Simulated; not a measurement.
# AlP: the cell at several levels of theory

How does the equilibrium cell of the published phase of AlP (F-43m) depend on the functional? It is relaxed with PBE, r2SCAN, PBEsol, LDA and HSE06.

The COD entry's cell or inner coordinates are ideal or old and differ from later refinements, so a difference from it is no clean test against experiment.

Program: an electronic-structure code. PAW datasets, plane waves, zero pressure. The values are computed, spin-unpolarised, and not measurements.

## 1. The cell

Space group F-43m (No. 216), cubic; a = 5.451 Å in the conventional setting, 20.25 Å³ an atom. Around Al lie 4 P at 2.36 Å; around P lie 4 Al at 2.36 Å.

As a file:

Space group F-43m (No. 216). a = 5.451 Å, b = 5.451 Å, c = 5.451 Å, α = 90.00°, β = 90.00°, γ = 90.00°
```
atom  site  symmetry       x       y       z
  Al    4a      -43m  0.0000  0.0000  0.0000
   P    4d      -43m  0.2500  0.2500  0.7500
```

## 2. PBE: cell and atoms

File input.yaml:

```yaml
crystal:
  lattice:
    - [0.0, 2.7255, 2.7255]
    - [2.7255, 0.0, 2.7255]
    - [2.7255, 2.7255, 0.0]
  atoms:
    - { symbol: Al, position: [0.0, 0.0, 0.0] }
    - { symbol: P, position: [0.25, 0.25, 0.25] }
kpoints:
  mp_grid: { grid: [8, 8, 8] }
hamiltonian:
  xc: pbe
scf:
  occupations: { method: fermi_dirac, width: 0.02 }
relax:
  f_tol: 0.005
  cell: {}
output:
  write_density: true
  write_potential: true
  elf: true
  volumetric_format: npy
```

Started as:

```
dft run input.yaml --threads 2 --pin off --max-ram 2211MiB --backend cpu --events-out ev --progress --plain --runs-dir out
```

Further steps of the session: Relaxation with r2SCAN; PBEsol: cell and atoms; Relaxing with LDA; Relaxing with HSE06.

**Question.** What will these runs give? Wanted: for each run, a; volume; space group; SCF geometries.

The runs gave:

```
 level  a (Å)  volume (Å³/atom)  space group  SCF geometries
   PBE  5.507            20.874        F-43m               4
r2SCAN  5.479            20.554        F-43m               4
PBEsol  5.470            20.463        F-43m               4
   LDA  5.434            20.060        F-43m               5
 HSE06  5.477            20.534        F-43m               3
```

In words: From the start to the first minimum the volume moved by +3.1 %. LDA gives the smallest cell and PBE the largest; they differ by 4.1 % in volume, a mean of 1.3 % in length. A measured a is 5.4635 Å (298 K; a printed reference work, textbook); the misses are PBE +0.8 %, r2SCAN +0.3 %, PBEsol +0.1 %, LDA -0.5 %, HSE06 +0.2 %. The calculation is for a static lattice, without the thermal expansion and zero-point motion that a deposited cell holds. The meshes differ: PBE 8×8×8, r2SCAN 8×8×8, PBEsol 8×8×8, LDA 8×8×8, HSE06 6×6×6.

**Sources of the measured values.**

From a printed reference work, textbook, for a bulk crystal of AlP at 298 K: lattice constant a 5.4635 ± 0.0004 Å.

Wall time of the runs with 2 atoms in the input: PBE relaxation, 4 s; PBEsol relaxation, 4.2 s; LDA relaxation, 4.7 s; r2SCAN relaxation, 8 s; HSE06 relaxation, 45 s. They ran on 2 threads (processor not recorded). The times give a sense of scale, and aren't a controlled comparison. The program was a development build.
